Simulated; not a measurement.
# BaO2: elastic constants

Aim: for BaO2, tighten the relaxation for response calculations and get the elastic tensor.

Program: an electronic-structure code. Level of theory: DFT PBEsol, scalar-relativistic, plane waves, PAW. These are calculated values, not measurements.

1 further run of the same task is left out (set aside as unsound or not needed).

**Experimental background.**

A printed reference work, data compilation reports, for a bulk crystal of BaO2 at 298.15 K: lattice constant a 3.8154 Å; lattice constant c 6.8513 Å.

The results are compared with them further down.

## 1. Starting point

The structure is tetragonal, space group I4/mmm (No. 139). Conventional cell: a = 3.774 Å, b = 3.774 Å, c = 6.754 Å, α = 90.00°, β = 90.00°, γ = 90.00°. Around Ba (site symmetry 4/mmm) lie 10 O at 2.64 to 2.77 Å. Around O (site symmetry 4mm) lie 1 O at 1.47 Å.

Coordinates:

```
CELL_PARAMETERS angstrom
-1.88677 1.88677 3.37715
1.88677 -1.88677 3.37715
1.88677 1.88677 -3.37715
ATOMIC_POSITIONS crystal
Ba 0.00000 0.00000 0.00000
O 0.39124 0.39124 0.00000
O 0.60876 0.60876 0.00000
```

It is the result of an earlier relaxation at this level (volume 16.03 Å³/atom; gap on the mesh: 2.06 eV).

## 2. Tight relaxation for the response runs

Response functions are second derivatives at a minimum, so forces and stress are first brought close to zero on the mesh and occupations that the response runs use.

Input file input.yaml:

```yaml
crystal:
  lattice:
    - [-1.8867686595, 1.8867686595, 3.3771475499]
    - [1.8867686595, -1.8867686595, 3.3771475499]
    - [1.8867686595, 1.8867686595, -3.3771475499]
  atoms:
    - { symbol: Ba, position: [0.0, 0.0, 0.0] }
    - { symbol: O, position: [0.3912390599, 0.3912390599, 0.0] }
    - { symbol: O, position: [0.6087609401, 0.6087609401, 0.0] }
basis:
  ecutwfc: 420
kpoints:
  mp_grid: { grid: [10, 10, 10] }
hamiltonian:
  xc: pbesol
scf:
  occupations: { method: fixed }
output:
  forces: true
  stress: true
  eigenvalues: true
relax:
  adjacent_minimum: "off"
  f_tol: 0.001
  max_steps: 60
  cell: { stress_tol: 0.01 }
```

On the command line:

```
dft run input.yaml --threads 1 --pin off --max-ram 2560MiB --backend cpu --events-out ev --progress --plain --runs-dir out
```

Output (excerpt; [...] marks lines left out):

```text
Warning: RAYON_NUM_THREADS=1 ignored (pool sized by the plan → 1); use --threads N
[...]
Pseudopotentials: kind: paw
Pseudopotential: Ba, paw, valence charge 10, recommended cutoff 420 eV (normal), Ba.paw
Pseudopotential: O, paw, valence charge 6, recommended cutoff 420 eV (normal), O.paw
Functional definition: PBEsol
[...]
Crystal: 3 atoms, lattice volume = 48.089 Å³
Basis set: ecut = 420 eV, 919 PW (Γ), exchange–correlation on 60×60×60 points (8 copies of the dense FFT grid, shifted against one another)
Bands: 15, of which v1, the nominal top of the filled ones, is band 11 counted from 1 (10 counted from 0)
Symmetry: 16 space group operations
Space group: I4/mmm (ITA 139), of the structure as read, at distance tolerance 3.6e-5 Å
k-points: 102 of 1000
[...]
SCF iter   1: F=—  HF=-6985.155330 eV  |F-HF|=—  |Δ(HF+E_count)|=         —  Δρ=1.46e-2  dr2=8.30e-2  ethr=1.77e-3  ⟨swp⟩=4.2  Hψ=8167  notcnv=0  defer=153
[...]
relax step   1: F+E_penalty+E_count = -6985.13326325 eV  Δ(F+E_penalty+E_count) = +0.000e0 eV  max|allowed force component| = 2.582e-4 eV/Å  Δτ_max = 0.0000 Å  P = -0.003 GPa  Ω = 48.089 Å³  (6 SCF iters, dr2 threshold 1.00e-7 eV, accepted)
[...]
relax step   2: F+E_penalty+E_count = -6985.13326326 eV  Δ(F+E_penalty+E_count) = -9.894e-9 eV  max|allowed force component| = 3.695e-4 eV/Å  Δτ_max = 0.0000 Å  P = -0.003 GPa  Ω = 48.089 Å³  stress off target by 7.06e-3 GPa  SCF on the basis re-selected at this cell (its energy is not [...]
SCF converged after 6 iterations
Free energy (F): -6985.133263 eV
[...]
E sigma→0 (E₀):  -6985.133263 eV
Fermi energy:    8.893836 eV
[...]
--- Forces (eV/Å), atoms counted from 1 ---
  atom   1  Ba    -0.00000000     0.00000000     0.00000000
  atom   2  O      0.00000000     0.00000000     0.00036948
  atom   3  O      0.00000000     0.00000000    -0.00036948
[...]
--- Stress (GPa, compression-positive) ---
       -0.000968       0.000000       0.000000
        0.000000      -0.000968       0.000000
        0.000000       0.000000      -0.007063
  P = ⅓ Tr σ = -0.0030 GPa (-0.030 kbar)
--- Band table (eV; the first three rows and the last of 102) ---
  k-point 0: bands = ["-17.2526", "-11.9043", "-5.3765", "-1.9084", "-1.9084", "-1.9002", "2.4168", "5.2718", "5.2718", "7.6870", "7.6870", "12.1553", "13.5793", "14.1612", "16.1860"]
[...]
--- Relaxed structure (1 steps of the walk, 1 accepted, 1 SCFs on fresh bases) ---
  F+E_penalty+E_count = -6985.13326326 eV   max|allowed force component| = 3.695e-4 eV/Å   (the final SCF, on the basis selected at the relaxed cell)
  cell:  # Å, volume = 48.0892 Å³
    - [-1.8867686595, 1.8867686595, 3.3771475499]
    - [1.8867686595, -1.8867686595, 3.3771475499]
    - [1.8867686595, 1.8867686595, -3.3771475499]
  atoms:
    - { symbol: Ba, position: [0.0, 0.0, 0.0] }
    - { symbol: O, position: [0.39123905989999996, 0.39123905989999996, 0.0] }
    - { symbol: O, position: [0.6087609400999999, 0.6087609400999999, 0.0] }
```

It took 12 s on 1 thread of Arm Neoverse V1, shared host; peak memory 0.36 GiB.

The steps of the relaxation:

```
step  E - E(step 1) (eV/cell)  largest force component (eV/Å)  pressure (GPa)  volume (Å³)
   1                   0.0000                          0.0003            0.00        48.09
   2                   0.0000                          0.0004            0.00        48.09
```

Step 1 is the start. Step 2 repeats the geometry before it on a plane-wave basis chosen anew for that cell, so its energy need not be comparable with the rows above.

Lengths and angles in the start's conventional setting:

|  | before | after | change |
| --- | --- | --- | --- |
| a (Å) | 3.774 | 3.774 | 0.0 % |
| b (Å) | 3.774 | 3.774 | 0.0 % |
| c (Å) | 6.754 | 6.754 | 0.0 % |
| volume (Å³/atom) | 16.03 | 16.03 | 0.0 % |
| shortest distance (Å) | 1.469 | 1.469 | 0.0 % |
| space group (0.01 Å) | I4/mmm | I4/mmm | same |

The run keeps the 16 symmetry operations of the start, so it could not have lowered the symmetry.

(Part 1 of 2 ends here.)
